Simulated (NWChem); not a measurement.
# MoP (P1) in NWChem: convergence with k mesh, part 2 of 2

NWChem 7.2.2. The steps go on from the part before.

### Step 7. With k mesh 3 × 6 × 5

File mop.nw:

```
start mop
title "MoP converge"
memory 1800 mb
geometry units angstrom nocenter noautosym noautoz print
  system crystal
    lattice_vectors
         6.4460000000    0.0000000000    0.0000000000
        -1.6115000000    2.7911998764    0.0000000000
         0.0000000000    0.0000000000    3.1910000000
  end
  Mo -0.0021440000  0.0061000000  0.0014200000
  Mo  0.4978560000  0.0061000000  0.0014200000
  P   0.1612915000 -0.3260540000  0.4901150000
  P  -0.3387085000 -0.3260540000  0.4901150000
end
nwpw
  simulation_cell
    ngrid 48 24 24
  end
  xc pbe96
  cutoff 30.0
  ewald_ncut 8
  ewald_rcut 3.0
  pseudopotentials
    Mo library TM
    P library TM
  end
  brillouin_zone
    kvector 0.0000000000 0.0000000000 0.0000000000 0.0111111111
    kvector 0.0000000000 0.0000000000 0.2000000000 0.0222222222
    kvector 0.0000000000 0.0000000000 0.4000000000 0.0222222222
    kvector 0.0000000000 0.1666666667 0.0000000000 0.0222222222
    kvector 0.0000000000 0.1666666667 0.2000000000 0.0222222222
    kvector 0.0000000000 0.1666666667 0.4000000000 0.0222222222
    kvector 0.0000000000 0.1666666667 -0.4000000000 0.0222222222
    kvector 0.0000000000 0.1666666667 -0.2000000000 0.0222222222
    kvector 0.0000000000 0.3333333333 0.0000000000 0.0222222222
    kvector 0.0000000000 0.3333333333 0.2000000000 0.0222222222
    kvector 0.0000000000 0.3333333333 0.4000000000 0.0222222222
    kvector 0.0000000000 0.3333333333 -0.4000000000 0.0222222222
    kvector 0.0000000000 0.3333333333 -0.2000000000 0.0222222222
    kvector 0.0000000000 0.5000000000 0.0000000000 0.0111111111
    kvector 0.0000000000 0.5000000000 0.2000000000 0.0222222222
    kvector 0.0000000000 0.5000000000 0.4000000000 0.0222222222
    kvector 0.3333333333 0.0000000000 0.0000000000 0.0222222222
    kvector 0.3333333333 0.0000000000 0.2000000000 0.0222222222
    kvector 0.3333333333 0.0000000000 0.4000000000 0.0222222222
    kvector 0.3333333333 0.0000000000 -0.4000000000 0.0222222222
    kvector 0.3333333333 0.0000000000 -0.2000000000 0.0222222222
    kvector 0.3333333333 0.1666666667 0.0000000000 0.0222222222
    kvector 0.3333333333 0.1666666667 0.2000000000 0.0222222222
    kvector 0.3333333333 0.1666666667 0.4000000000 0.0222222222
    kvector 0.3333333333 0.1666666667 -0.4000000000 0.0222222222
    kvector 0.3333333333 0.1666666667 -0.2000000000 0.0222222222
    kvector 0.3333333333 0.3333333333 0.0000000000 0.0222222222
    kvector 0.3333333333 0.3333333333 0.2000000000 0.0222222222
    kvector 0.3333333333 0.3333333333 0.4000000000 0.0222222222
    kvector 0.3333333333 0.3333333333 -0.4000000000 0.0222222222
    kvector 0.3333333333 0.3333333333 -0.2000000000 0.0222222222
    kvector 0.3333333333 0.5000000000 0.0000000000 0.0222222222
    kvector 0.3333333333 0.5000000000 0.2000000000 0.0222222222
    kvector 0.3333333333 0.5000000000 0.4000000000 0.0222222222
    kvector 0.3333333333 0.5000000000 -0.4000000000 0.0222222222
    kvector 0.3333333333 0.5000000000 -0.2000000000 0.0222222222
    kvector 0.3333333333 -0.3333333333 0.0000000000 0.0222222222
    kvector 0.3333333333 -0.3333333333 0.2000000000 0.0222222222
    kvector 0.3333333333 -0.3333333333 0.4000000000 0.0222222222
    kvector 0.3333333333 -0.3333333333 -0.4000000000 0.0222222222
    kvector 0.3333333333 -0.3333333333 -0.2000000000 0.0222222222
    kvector 0.3333333333 -0.1666666667 0.0000000000 0.0222222222
    kvector 0.3333333333 -0.1666666667 0.2000000000 0.0222222222
    kvector 0.3333333333 -0.1666666667 0.4000000000 0.0222222222
    kvector 0.3333333333 -0.1666666667 -0.4000000000 0.0222222222
    kvector 0.3333333333 -0.1666666667 -0.2000000000 0.0222222222
  end
  smear 0.0018375 fermi orbitals 13
  scf pulay alpha 0.3 iterations 5 outer_iterations 1
  loop 10 10
  tolerances 1e-08 1e-08
end
set includestress .true.
task band gradient
```

Potentials or basis: NWChem's TM library (Troullier-Martins).

The run is started by

```bash
$ nwchem mop.nw > mop.out
```

mop.out:

```text
Northwest Computational Chemistry Package (NWChem) 7.2.2
             --------------------------------------------------------

                                NWChem Input Module
                                -------------------

                                   MoP converge
                                   ------------

                             Geometry "geometry" -> ""
                             -------------------------

 Output coordinates in angstroms (scale by  1.889725989 to convert to a.u.)

  No.       Tag          Charge          X              Y              Z
 ---- ---------------- ---------- -------------- -------------- --------------
    1 Mo                  42.0000     6.42234963     0.01702632     0.00453122
    2 Mo                  42.0000     3.19934963     0.01702632     0.00453122
    3 P                   15.0000    -0.04637897     1.88111799     1.56395697
    4 P                   15.0000     3.17662103     1.88111799     1.56395697

      Lattice Parameters
      ------------------

      lattice vectors in angstroms (scale by  1.889725989 to convert to a.u.)

      a1=<   6.446   0.000   0.000 >
      a2=<  -1.612   2.791   0.000 >
      a3=<   0.000   0.000   3.191 >
      a=       6.446 b=      3.223 c=       3.191
      alpha=  90.000 beta=  90.000 gamma= 120.000
      omega=    57.4

      reciprocal lattice vectors in a.u.

      b1=<   0.516   0.298  -0.000 >
      b2=<   0.000   1.191   0.000 >
      b3=<   0.000  -0.000   1.042 >

      Atomic Mass
      -----------

      Mo                97.905500
      P                 30.973760

 ==============================================================================
                                internuclear distances
 ------------------------------------------------------------------------------
       center one      |      center two      | atomic units |  angstroms
 ------------------------------------------------------------------------------
    2 Mo               |   1 Mo               |     6.09059  |     3.22300
    4 P                |   2 Mo               |     4.59291  |     2.43047
 ------------------------------------------------------------------------------
                         number of included internuclear distances:          2
 ==============================================================================

 ==============================================================================
                                 internuclear angles
 ------------------------------------------------------------------------------
        center 1       |       center 2       |       center 3       |  degrees
 ------------------------------------------------------------------------------
    1 Mo               |   2 Mo               |   4 P                |    90.54
 ------------------------------------------------------------------------------
                            number of included internuclear angles:          1
 ==============================================================================

          **********************************************************
[... 12 lines left out ...]
          **********************************************************
          ================ input data ========================
 Generating 1d pseudopotential for Mo

 Generated formatted_filename: ./Mo.cpp
 Generating 1d pseudopotential for P

 Generated formatted_filename: ./P.cpp
 random planewave guess, initial psi:mop.movecs
-   spin, nalpha, nbeta: 1   24    0

 input psi filename:./mop.movecs

 options:
      boundary conditions  = periodic    (version3)
      electron spin        = restricted
      exchange-correlation = PBE96 (White and Bird) parameterization

 elements involved in the cluster:
      1: Mo  core charge: 6.0  lmax=2
             comment    : Troullier-Martins pseudopotential
             pseudpotential type            :   0
             highest angular component      :   2
             local potential used           :   0
[... 36 lines left out ...]
      weight=   0.011  ks=<   0.000   0.000   0.000 >, k=<   0.000   0.000   0.000>
      weight=   0.022  ks=<   0.000   0.000   0.200 >, k=<   0.000   0.000   0.208>
      weight=   0.022  ks=<   0.000   0.000   0.400 >, k=<   0.000   0.000   0.417>
      weight=   0.022  ks=<   0.000   0.167   0.000 >, k=<   0.000   0.199   0.000>
      [... further points ...]

 computational grids:
      density     cutoff= 60.000  fft=  48x  24x  24(     8593 waves     8593 per task)
      wavefnc   1 cutoff= 30.000  fft=  48x  24x  24(     3047 waves     3047 per task)
      wavefnc   2 cutoff= 30.000  fft=  48x  24x  24(     3037 waves     3037 per task)
      wavefnc   3 cutoff= 30.000  fft=  48x  24x  24(     3035 waves     3035 per task)
      [... further points ...]

[... 8 lines left out ...]
      scf algorithm        = Johnson-Pulay mixing (15 histories)
      scf mixing type      = density
      scf mixing parameter = 0.3000
      Kerker damping       = 0.0000

[... 8 lines left out ...]
    iter.           Energy         DeltaE       DeltaRho        DeltaV
    ---------------------------------------------------------------------
       1   -0.2995660625E+02   -0.17719E+02    0.12675E+00    0.35209E+00
       2   -0.3410927316E+02   -0.41527E+01    0.23345E-01    0.46655E-01
       3   -0.3485270084E+02   -0.74343E+00    0.22961E-01    0.16765E-01
       4   -0.3499150812E+02   -0.13881E+00    0.17743E-02    0.45752E-02
       5   -0.3502957577E+02   -0.38068E-01    0.36994E-03    0.17262E-02
       6   -0.3505159399E+02   -0.22018E-01    0.80200E-03    0.90738E-03
[... 11 lines left out ...]
      18   -0.3506304538E+02   -0.13701E-07    0.29463E-10    0.39405E-10
      19   -0.3506304538E+02   -0.10571E-08    0.25548E-10    0.60974E-11
    - Writing fractional density.
      Filename:./mop.rho
  *** tolerance ok.    iteration terminated.

          =============  summary of results  =================

 number of electrons: spin up=   11.00000  down=   11.00000 (real space)

 total     energy    :  -0.3506304538E+02 (   -0.87658E+01/ion)
 total orbital energy:   0.6765312728E+01
 hartree   energy    :   0.1020471626E+01
 exc-corr  energy    :  -0.1454012664E+02
 ion-ion   energy    :  -0.3752782670E+02 (   -0.93820E+01/ion)
 smearing  energy    :  -0.3795905909E-03

 K.S. kinetic energy :   0.2182473058E+02
 K.S. V_l  energy    :   0.9663299511E+01
 K.S. V_nl energy    :  -0.1550321155E+02
 K.S. V_Hart energy  :   0.2040943252E+01
 K.S. V_xc energy    :  -0.1126043268E+02
 K.S. V_so energy    :   0.0000000000E+00
 Virial Coefficient  :  -0.6900154578E+00

 Fermi energy =     0.4964819E+00 (  13.510eV)

 Brillouin zone point:      1
    weight=  0.011111
    k     =<   0.000   0.000   0.000> . <b1,b2,b3>
          =<   0.000   0.000   0.000>

 orbital energies:
     0.6788035E+00 (  18.471eV) occ=0.000
     0.6636014E+00 (  18.058eV) occ=0.000
     0.6557886E+00 (  17.845eV) occ=0.000
     0.5848877E+00 (  15.916eV) occ=0.000
     0.5617672E+00 (  15.287eV) occ=0.000
     0.5062391E+00 (  13.776eV) occ=0.005
[... 70 lines left out ...]
     0.6272525E+00 (  17.069eV) occ=0.000
     0.6001072E+00 (  16.330eV) occ=0.000
     0.5787737E+00 (  15.749eV) occ=0.000
     0.5746455E+00 (  15.637eV) occ=0.000
     0.5349020E+00 (  14.556eV) occ=0.000
[... 10 lines left out ...]
     0.7299863E-01 (   1.986eV) occ=1.000
    -0.2845109E-02 (  -0.077eV) occ=1.000

 [... further points or orbitals ...]
 Total BAND energy   :  -0.3506304538E+02

 Total PSPW energy (charge correction - E + 0.5*q**2*mandelung/rs) :  -0.3506304538E+02

========================
= Gradient calculation =
========================

Translation force removed: (   -0.00310    0.00064   -0.00588)

          =============  Ion Gradients =================
 Ion Forces:
        1 Mo   (   -0.00289    0.00058   -0.00550 )
        2 Mo   (   -0.00285    0.00060   -0.00550 )
        3 P    (    0.00905   -0.00188    0.01739 )
        4 P    (    0.00909   -0.00186    0.01739 )
        C.O.M. (   -0.00000   -0.00000    0.00000 )
          ===============================================
          |F|       =   0.292262E-01
          |F|/nion  =   0.730656E-02
          max|Fatom|=   0.197099E-01 (   1.014eV/Angstrom)

 Generated formatted_stress_filename: ./Mo.cpp2

 Generated formatted_stress_filename: ./P.cpp2

======================
= Stress calculation =
======================

          ============= total gradient ==============
      S =  (   -0.01189   -0.01438   -0.00048 )
           (   -0.00591    0.00126    0.00010 )
           (   -0.00021    0.00011    0.01010 )
          ===================================================
          |S|      = 0.22070E-01

       dE/da     =    -0.01189
       dE/db     =     0.00828
       dE/dc     =     0.01010
       dE/dalpha =    -0.00067
       dE/dbeta  =     0.00253
       dE/dgamma =     0.07202

 output psi filename:./mop.movecs
```

Results:

* Free energy: -954.1244 eV
* Pressure: 0.8 GPa
* Largest force: 0.667 eV/Å
* Band gap on the k mesh: none (metal or under the smearing width)

### Step 8. The series at a glance

```
   k mesh  energy less the tightest run, at zero smearing (meV/atom)  pressure (GPa)  largest force (eV/Å)  gap on the mesh (eV)  SCF cycles
1 × 1 × 1                                                    1692.61           13.98                 1.321                 0.299          32
1 × 2 × 2                                                     528.11           11.10                 0.874                 0.000          23
2 × 3 × 2                                                     244.76            6.14                 0.847                 0.000          21
2 × 4 × 3                                                      28.17            1.24                 0.647                 0.000          19
2 × 5 × 4                                                     -13.55            0.70                 0.706                 0.000          18
3 × 6 × 5                                                       0.00            0.85                 0.667                 0.000          19
```

Against the tightest run, the gap on the mesh stays within 0.01 eV from 1 × 2 × 2 on. Not settled before the last step: the energy (to 1 meV/atom), the pressure (to 0.1 GPa), the largest force (to 0.005 eV/Å). Meshes of other sizes hit other points, so gaps and Fermi surfaces needn't settle smoothly. The tightest run that finished is the yardstick and may itself not be fully converged.

Caveats: all runs use coarse meshes; potentials of this library can shift pressures by several GPa and gaps by up to half an eV, enough to turn an indirect gap into a direct one.
